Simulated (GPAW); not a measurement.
Write an ASE script for GPAW 26.7.0 that does the following.

```yaml
Task: relaxation of cell and atoms
Functional: PW91
Potentials_or_basis: PAW data sets generated in the run's folder for this functional
Cutoff: 600 eV
Basis: pw
k_mesh: 8 × 8 × 4
Occupations: fermi-dirac, width 0.05 eV
Spin: collinear spin, ferromagnetic start
Starting_moments: "[1.0, 1.0] μB"
Maxiter: 150
Optimizer: FIRE
Fmax: 0.02 eV/Å
Max_steps: 100
Convergence: density=1e-06 energy=1e-06 eigenstates=1e-10
```

The structure of Ni lies in Ni.cif:

```cif
data_Ni
_cell_length_a 2.44802290
_cell_length_b 2.44802290
_cell_length_c 4.07280757
_cell_angle_alpha 90.00000000
_cell_angle_beta 90.00000000
_cell_angle_gamma 120.00000000
_space_group_name_H-M_alt 'P1'
_space_group_name_Hall 'P 1'
_space_group_IT_number 1
loop_
_space_group_symop_operation_xyz
'x,y,z'
loop_
_atom_site_label
_atom_site_type_symbol
_atom_site_symmetry_multiplicity
_atom_site_Wyckoff_symbol
_atom_site_fract_x
_atom_site_fract_y
_atom_site_fract_z
_atom_site_occupancy
Ni1 Ni 1 a 0.6666666667 0.3333333333 0.7500000000 1
Ni2 Ni 1 a 0.3333333333 0.6666666667 0.2500000000 1
```

This isn't the form of Ni at room conditions, which is fcc.

These files were run (other wordings do the same):

run.py

```python
from ase.filters import FrechetCellFilter
from ase.io import read, write
from ase.optimize import FIRE
from gpaw import GPAW, PW, setup_paths

setup_paths.insert(0, '.')

atoms = read('Ni.cif')
atoms.set_initial_magnetic_moments([1.0, 1.0])

calc = GPAW(mode=PW(600),
            xc='GGA_X_PW91+GGA_C_PW91',
            kpts={'size': (8, 8, 4), 'gamma': True},
            occupations={'name': 'fermi-dirac', 'width': 0.05},
            nbands=29,
            convergence={'density': 1e-06, 'energy': 1e-06, 'eigenstates': 1e-10},
            maxiter=150,
            txt='gpaw.txt')
atoms.calc = calc
opt = FIRE(FrechetCellFilter(atoms), trajectory='relax.traj', logfile='-')
done = opt.run(fmax=0.02, steps=100)
calc.write('gs.gpw')
write('result.traj', atoms)
print('Converged:', done)
print('Cell:', atoms.cell.cellpar().round(4))
print('Volume:', round(atoms.get_volume(), 4))
print(atoms.get_scaled_positions().round(5))
```

Potentials or basis: PAW data sets generated in the run's folder for this functional, pw.

Launch:

```console
$ gpaw-setup -f GGA_X_PW91+GGA_C_PW91 Ni
$ OMP_NUM_THREADS=1 python run.py
```

It gave:

```yaml
Relaxed_volume: 10.99 Å³/atom
Relaxed_cell: a = 2.493 Å, b = 2.493 Å, c = 4.083 Å, α = 90.00°, β = 90.00°, γ = 120.00°
Space_group_after_relaxing_to_0.05_Å: P6_3/mmc (No. 194)
Energy_gained_by_relaxing: 12.9 meV/atom
Ionic_steps: 18
Pressure_after_relaxing: 0.3 GPa
Band_gap_on_the_k_mesh: none (metal or under the smearing width)
Net_moment: 1.24 μB per cell
Site_moments: Ni +0.66 μB
```

Caveat: the k mesh is coarse (spacing up to 0.39 Å⁻¹), so the values aren't converged; each step starts from the last one's moments, so a moment once lost doesn't come back; the stock nickel data set gives pressures a few GPa off other programs; the real-space grid changes only in steps as the cell moves.

It took 9.4 min on 1 thread of Intel(R) Xeon(R) Platinum 8259CL CPU @ 2.50GHz (Skylake/Cascade Lake) (shared host), peak memory 0.28 GiB.
